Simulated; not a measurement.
Field gradients of CaF2 with a Ca vacancy from run to run

Cell of run 1: a supercell of CaF2 (fluorite type, Fm-3m) built from a refined structure from the COD, with all atoms left at the host's positions.

```
CELL_PARAMETERS angstrom
0.00000 5.46200 5.46200
5.46200 0.00000 5.46200
5.46200 5.46200 0.00000
ATOMIC_POSITIONS crystal
Ca 0.00000 0.00000 0.50000
Ca 0.00000 0.50000 0.00000
Ca 0.00000 0.50000 0.50000
Ca 0.50000 0.00000 0.00000
Ca 0.50000 0.00000 0.50000
Ca 0.50000 0.50000 0.00000
Ca 0.50000 0.50000 0.50000
F 0.12500 0.12500 0.12500
F 0.12500 0.12500 0.62500
F 0.12500 0.62500 0.12500
F 0.12500 0.62500 0.62500
F 0.62500 0.12500 0.12500
F 0.62500 0.12500 0.62500
F 0.62500 0.62500 0.12500
F 0.62500 0.62500 0.62500
F 0.37500 0.37500 0.37500
F 0.37500 0.37500 0.87500
F 0.37500 0.87500 0.37500
F 0.37500 0.87500 0.87500
F 0.87500 0.37500 0.37500
F 0.87500 0.37500 0.87500
F 0.87500 0.87500 0.37500
F 0.87500 0.87500 0.87500
```

Sites (sets of like atoms) are named by element and the number of their first atom in this list.

Relaxed positions (PBE, cell held):

```
CELL_PARAMETERS angstrom
0.00000 5.46200 5.46200
5.46200 0.00000 5.46200
5.46200 5.46200 0.00000
ATOMIC_POSITIONS crystal
Ca 0.00000 0.00000 0.50000
Ca 0.00000 0.50000 0.00000
Ca 0.00000 0.50000 0.50000
Ca 0.50000 0.00000 0.00000
Ca 0.50000 0.00000 0.50000
Ca 0.50000 0.50000 0.00000
Ca 0.50000 0.50000 0.50000
F 0.13624 0.13624 0.13624
F 0.13624 0.13624 0.59129
F 0.13624 0.59129 0.13624
F 0.13624 0.62125 0.62125
F 0.59129 0.13624 0.13624
F 0.62125 0.13624 0.62125
F 0.62125 0.62125 0.13624
F 0.62125 0.62125 0.62125
F 0.37875 0.37875 0.37875
F 0.37875 0.37875 0.86376
F 0.37875 0.86376 0.37875
F 0.40871 0.86376 0.86376
F 0.86376 0.37875 0.37875
F 0.86376 0.40871 0.86376
F 0.86376 0.86376 0.40871
F 0.86376 0.86376 0.86376
```

All runs are DFT with the program (plane waves and PAW, scalar-relativistic unless spin–orbit coupling is named, Γ-centred meshes, Fermi–Dirac smearing where given) in this cell, at cell charge -2.

Run 1: PBE, atoms at the host's positions; 420 eV, 3×3×3 k-points, smearing 0.01 eV.
Run 2: PBE, atoms relaxed; 420 eV, 3×3×3 k-points, smearing 0.01 eV.
Run 3: r2SCAN, at the relaxed atoms; 500 eV, 3×3×3 k-points, smearing 0.01 eV.

```json
{"run": "1", "Ca1 V_zz (η)": "-1.41 (0.95)", "F8 V_zz (η)": "-2.35 (0.00)", "F11 V_zz (η)": "0.33 (0.00)"}
```

The results of the other runs, out of order. V_zz in 10²¹ V/m²; 3 of the 4 sets of like atoms are followed.

| result | Ca1 V_zz (η) | F8 V_zz (η) | F11 V_zz (η) |
| --- | --- | --- | --- |
| A | 1.86 (0.37) | -2.25 (0.00) | -0.67 (0.00) |
| B | 1.92 (0.34) | -1.98 (0.00) | -0.76 (0.00) |

Task: Which result belongs to which run?

Result: A is run 2, B is run 3. Taken one at a time, the positions of the atoms (as given or relaxed) move the tensors on these sites by up to 1.31 (largest principal value of the change, on Ca1), the functional (r2SCAN with its higher cutoff) by 0.26 (F8). On some sites the largest principal value moves to another axis from run to run, and the sign of V_zz can flip with it.

The defect repeats with the cell of 23 atoms, so it feels its images: sites between two images don't show the values beside a lone defect, and zeros or small values of η there can come from the images' arrangement. A uniform background compensates the cell's charge. In run 1 the atoms aren't at the calculated equilibrium (largest force 1.1 eV/Å).

Run times: 3 timed runs behind this (inputs of 23 atoms) needed 21 to 49 s of wall time each, on one thread of Arm Neoverse V1. Launch command: `dft run input.yaml --threads 1 --pin off --max-ram 2560MiB --backend cpu --events-out ev --progress --plain --runs-dir out`. The machines were shared, so the times are rough. The program was a development build.
